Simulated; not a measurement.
**Two-dimensional strain map in BAs**

All numbers below come from an electronic-structure code, DFT LDA, scalar-relativistic, plane waves, PAW. Cutoff 420 eV, Γ-centred 10×10×10 k-points, Gaussian smearing of 0.05 eV. No spin polarisation. Energies are free energies at this smearing, counted from the undisturbed cell; pressure is positive in compression.

Reference structure (as given, not relaxed at this level; it stands at -3.9 GPa):

```yaml
crystal:
  lattice:
    - [0.00000, 2.38850, 2.38850]
    - [2.38850, 0.00000, 2.38850]
    - [2.38850, 2.38850, 0.00000]
  atoms:
    - { symbol: B, position: [0.00000, 0.00000, 0.00000] }
    - { symbol: As, position: [0.75000, 0.75000, 0.75000] }
```

The cell is strained by p along both x and y and by q along z, fractional coordinates fixed. Points are written (p, q).

p was sampled at -0.080, -0.040, 0.000, 0.040, 0.080 and q at -0.080, -0.040, 0.000, 0.040, 0.080.

Task: Where on the computed points is the energy highest, and how high?

Result: At (-0.080, -0.080): 342.8 meV/atom.

Task: Away from (0, 0), which computed point is lowest?

Result: (0.000, -0.040): 5.6 meV/atom.

The map, in meV/atom:

| p \ q | -0.080 | -0.040 | 0.000 | 0.040 | 0.080 |
| --- | --- | --- | --- | --- | --- |
| -0.080 | 342.8 | 226.5 | 166.6 | 157.6 | 193.5 |
| -0.040 | 129.8 | 52.8 | 23.3 | 37.2 | 89.9 |
| 0.000 | 51.1 | 5.6 | 0.0 | 31.1 | 95.3 |
| 0.040 | 75.7 | 55.4 | 68.3 | 112.2 | 184.1 |
| 0.080 | 178.2 | 178.0 | 205.2 | 258.2 | 335.0 |

Cost: 25 runs of about 1.1 core-minutes in all, on Arm Neoverse V2 (shared hosts).